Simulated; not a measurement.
The system is FePt3 (Isoferroplatinum).

```
Pt Fe
1.0
     3.86400    0.00000    0.00000
     0.00000    3.86400    0.00000
     0.00000    0.00000    3.86400
Pt Fe
3 1
Direct
  0.50000 0.50000 0.00000
  0.50000 0.00000 0.50000
  0.00000 0.50000 0.50000
  0.00000 0.00000 0.00000
```

- Program: an electronic-structure code
- Task: relaxation of cell and atoms
- Functional: RPBE
- Dispersion: D3(BJ)
- Potentials or basis: built-in PAW
- Cutoff: 420 eV (not typed: the program's choice for these potentials)
- k mesh: 7 × 7 × 7
- Occupations: fermi-dirac, width 0.05 eV
- Spin: collinear spin, ferromagnetic start
- Starting moments: [0.0, 0.0, 0.0, 3.0] μB

At the start: volume 14.42 Å³/atom.

Where does the relaxation end?

It ends after 8 steps and the volume is 13.02 Å³/atom (-9.7 %); space group Pm-3m (No. 221, to 0.05 Å); moment 3.83 μB per cell.

The path:
```
step  energy change (eV)  largest force (eV/Å)  volume (Å³)
   1              0.0000                0.0000        57.69
   2             -0.4175                0.0000        49.66
   3             -0.5405                0.0000        52.51
   4             -0.5446                0.0000        52.10
   5             -0.5447                0.0000        52.07
   6             -0.5397                0.0000        52.07
   7             -0.5397                0.0000        52.08
   8             -0.5398                0.0000        52.08
```

Final structure:
```xyz
4
Lattice="3.7343 0.0000 0.0000 0.0000 3.7343 0.0000 0.0000 0.0000 3.7343" Properties=species:S:1:pos:R:3 pbc="T T T"
Pt    1.8672    1.8672    0.0000
Pt    1.8672    0.0000    1.8672
Pt    0.0000    1.8672    1.8672
Fe    0.0000    0.0000    0.0000
```

Caveat: the plane-wave basis is chosen anew once the cell has moved, so the energies of steps on either side of that aren't comparable; pairwise dispersion overbinds metals, which lowers pressure and volume; the PAW data sets come from PBE, with cores solved anew for the run's functional, which leaves a small shift of forces and pressure.

Run time: the RPBE+D3(BJ) cell relaxation behind this (4 atoms in its input) needed 32 s of wall time on 2 threads of Intel Xeon Platinum 8175M (Skylake/Cascade Lake), with a peak memory of 0.45 GiB. Command: `dft run input.yaml --threads 2 --pin off --max-ram 5632MiB --backend cpu --events-out ev --progress --plain --runs-dir out`. The host was shared with other jobs. The program was a development build.
